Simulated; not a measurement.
AsP:

```
As P
1.0
     1.84263    1.06384    3.32627
    -1.84263    1.06384    3.32627
     0.00000   -2.12769    3.32627
As P
1 1
Cartesian
  0.0000 0.0000 7.7089
  0.0000 0.0000 2.2700
```

The cell comes from a database or a generator and needn't be the stable form of this composition.

| Quantity | Value |
| --- | --- |
| Program | unnamed code |
| Task | relaxation of cell and atoms |
| Functional | r2SCAN |
| Dispersion | D3(BJ)-ATM |
| Potentials or basis | built-in PAW |
| Cutoff | 500 eV (not typed: the program's choice for these potentials) |
| k mesh | 9 × 9 × 9 |
| Occupations | fermi-dirac, width 0.05 eV |
| Spin | no spin polarisation |

At the start: volume 19.56 Å³/atom.

Task: How do energy, volume and symmetry change on relaxing?

Result: It ends after 6 steps and the volume is 19.00 Å³/atom (-2.9 %); space group R3m (No. 160, to 0.05 Å).

The path:
| step | energy change (eV) | largest force (eV/Å) | volume (Å³) |
| --- | --- | --- | --- |
| 1 | 0.0000 | 0.2645 | 39.12 |
| 2 | -0.0149 | 0.1935 | 37.51 |
| 3 | -0.0177 | 0.0343 | 37.83 |
| 4 | -0.0179 | 0.0011 | 37.92 |
| 5 | -0.0179 | 0.0037 | 37.99 |
| 6 | -0.0178 | 0.0037 | 37.99 |

Final structure:
```cif
data_structure
_symmetry_space_group_name_H-M 'P 1'
_symmetry_Int_Tables_number 1
_cell_length_a 3.9410
_cell_length_b 3.9410
_cell_length_c 3.9410
_cell_angle_alpha 54.755
_cell_angle_beta 54.755
_cell_angle_gamma 54.755
_cell_volume 37.99
loop_
_atom_site_label
_atom_site_type_symbol
_atom_site_fract_x
_atom_site_fract_y
_atom_site_fract_z
_atom_site_occupancy
As1 As 0.77343 0.77343 0.77343 1
P1 P 0.22657 0.22657 0.22657 1
```

Caveat: the plane-wave basis is chosen anew once the cell has moved, so the energies of steps on either side of that aren't comparable; pairwise dispersion overbinds metals, which lowers pressure and volume; the PAW data sets come from PBE, with cores solved anew for the run's functional, which leaves a small shift of forces and pressure.

The run behind this (2 atoms in its input) took 33 s (wall time) on 2 threads of Arm Neoverse V2, with a peak memory of 0.5 GiB. The command was `dft run input.yaml --threads 2 --pin off --max-ram 5632MiB --backend cpu --events-out ev --progress --plain --runs-dir out`. The host was shared, and the program was a development build.
